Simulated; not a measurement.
# InRh: convergence with LAPW's plane-wave cutoff

One table from this session's results is given with a row withheld; the runs are named, their logs left out.

Method: DFT, PBE, all-electron LAPW, scalar-relativistic.

## The system as given

Symmetry: Pm-3m, No. 221, cubic system. Conventional cell: a = 3.196 Å, b = 3.196 Å, c = 3.196 Å, α = 90.00°, β = 90.00°, γ = 90.00°. In (site symmetry m-3m) is surrounded by 8 Rh at 2.77 Å. Rh (site symmetry m-3m) is surrounded by 8 In at 2.77 Å.

Structure file:

```xyz
2
Lattice="3.1960 0.0000 0.0000 0.0000 3.1960 0.0000 0.0000 0.0000 3.1960" Properties=species:S:1:pos:R:3 pbc="T T T"
In    1.5980    1.5980    1.5980
Rh    0.0000    0.0000    0.0000
```

The geometry is a database entry used as it stands. It may stem from high pressure or temperature, or be incomplete, so it serves as a test cell.

Atoms are numbered in the order of the input: In1, Rh2.

The first run:

File input.yaml:

```yaml
crystal:
  lattice:
    - [3.196, 0.0, 0.0]
    - [0.0, 3.196, 0.0]
    - [0.0, 0.0, 3.196]
  atoms:
    - { symbol: In, position: [0.5, 0.5, 0.5] }
    - { symbol: Rh, position: [0.0, 0.0, 0.0] }
kpoints:
  mp_grid: { grid: [10, 10, 10] }
scf:
  occupations: { method: fermi_dirac, width: 0.03 }
hamiltonian:
  xc: pbe
  pseudopotentials: { kind: all_electron, lapw: { basis_error: 0.001 } }
output:
  forces: true
  stress: true
  eigenvalues: true
basis:
  ecutwfc: 120
```

On the command line:

```sh
$ dft run input.yaml --threads 1 --pin off --max-ram 2048MiB --backend cpu --events-out ev --progress --plain --runs-dir out
```

Steps of the session up to this table: With plane-wave cutoff typed as 120 eV; With plane-wave cutoff typed as 150 eV; With plane-wave cutoff typed as 180 eV; With plane-wave cutoff typed as 260 eV.

One of the session's tables, all rows but one given; the rest of the session is left out.

It belongs to the step «The sweep in one table». 

```
cutoff (eV)  pressure (GPa)
        120            7.36
        150            6.61
        180               ?
        260            6.40
```

Estimate the missing values for cutoff (eV) = 180.

Worked estimate for «pressure (GPa)». A straight line through the neighbours (150, 6.61) and (260, 6.40) gives 6.61 + (6.40 − 6.61) × (180 − 150) / (260 − 150) = 6.55; a parabola fitted to 3 rows on both sides gives 6.16.

As computed: pressure (GPa): 6.45. In «pressure (GPa)» the line misses by +0.10 and the parabola by -0.29. Between these rows the values bend or scatter more than so simple an estimate can follow.

Energies are those extrapolated to zero smearing.

Timing: 4 timed runs behind this (inputs of 2 atoms) took 6.4 to 8.5 s of wall time each, on one thread of Intel Xeon 6975P-C (Granite Rapids). The hosts were shared with other jobs. The program was a development build.
